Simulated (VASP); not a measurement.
Crystal: Eu2O3.

```xyz
5
Lattice="3.7883 0.0000 0.0000 -1.8941 3.2808 0.0000 0.0000 0.0000 5.8208" Properties=species:S:1:pos:R:3 pbc="T T T"
Eu    0.0000    2.1872    1.4112
Eu    1.8941    1.0936    4.4096
O     0.0000    2.1872    3.7900
O     1.8941    1.0936    2.0309
O     0.0000    0.0000    0.0000
```

Measurements of this composition are mostly on another form, of space group No. 206.

```yaml
Program: VASP 6.6.1
Task: relaxation of cell and atoms
Functional: PW91
Potentials_or_basis: VASP PAW PBE potentials, release 64 (Eu, O)
Cutoff: 600 eV
k_mesh: 6 × 6 × 4
Occupations: fermi-dirac, width 0.05 eV
Spin: collinear spin, ferromagnetic start
Starting_moments: "[7.0, 7.0, 0.0, 0.0, 0.0] μB"
```

At the start: pressure 1.3 GPa; volume 14.47 Å³/atom.

Task: How do energy, volume and symmetry change on relaxing?

Result: Over 18 steps the energy falls by 2.1 meV/atom and the volume is 14.69 Å³/atom (+1.5 %); space group P-3m1 (No. 164, to 0.05 Å); moment 12.00 μB per cell.

Step by step:
| step | energy change (eV) | largest force (eV/Å) | pressure (GPa) | volume (Å³) |
| --- | --- | --- | --- | --- |
| 1 | 0.0000 | 0.0901 | 1.29 | 72.34 |
| 2 | -0.0047 | 0.1164 | -0.70 | 73.57 |
| 3 | -0.0049 | 0.1149 | -0.41 | 73.35 |
| 4 | -0.0079 | 0.0711 | -0.22 | 73.41 |
| 5 | -0.0085 | 0.1029 | -0.03 | 73.48 |
| 6 | -0.0099 | 0.0592 | 0.00 | 73.49 |
| 7 | -0.0100 | 0.0237 | 0.03 | 73.49 |
| 8 | -0.0100 | 0.0281 | 0.02 | 73.49 |
| 9 | -0.0100 | 0.0434 | 0.01 | 73.49 |
| 10 | -0.0101 | 0.0396 | 0.02 | 73.49 |
| 11 | -0.0101 | 0.0339 | 0.02 | 73.49 |
| 12 | -0.0103 | 0.0065 | -0.12 | 73.52 |
| 13 | -0.0103 | 0.0108 | -0.12 | 73.52 |
| 14 | -0.0102 | 0.0150 | -0.15 | 73.52 |
| 15 | -0.0103 | 0.0142 | -0.14 | 73.52 |
| 16 | -0.0103 | 0.0069 | -0.14 | 73.52 |
| 17 | -0.0102 | 0.0103 | 0.15 | 73.34 |
| 18 | -0.0103 | 0.0050 | -0.03 | 73.46 |

Final structure:
```
Eu O
1.0
     3.77760    0.00000    0.00000
    -1.88880    3.27150    0.00000
     0.00000    0.00000    5.94453
Eu O
2 3
Direct
  0.33333 0.66667 0.24480
  0.66667 0.33333 0.75520
  0.33333 0.66667 0.64790
  0.66667 0.33333 0.35210
  0.00000 0.00000 0.00000
```

Caveat: the PAW data sets were made with another functional, which shifts forces and pressure a little; without U or exact exchange the f levels are misplaced, which can close gaps and shift moments and volumes.

The PW91 cell relaxation behind this (5 atoms in its input) took 38 min of wall time on one MPI rank of AMD EPYC 9R14 (Zen 4). Command: `mpirun -np 1 vasp_std > vasp.out`. The host was shared with other jobs, which can slow a run.
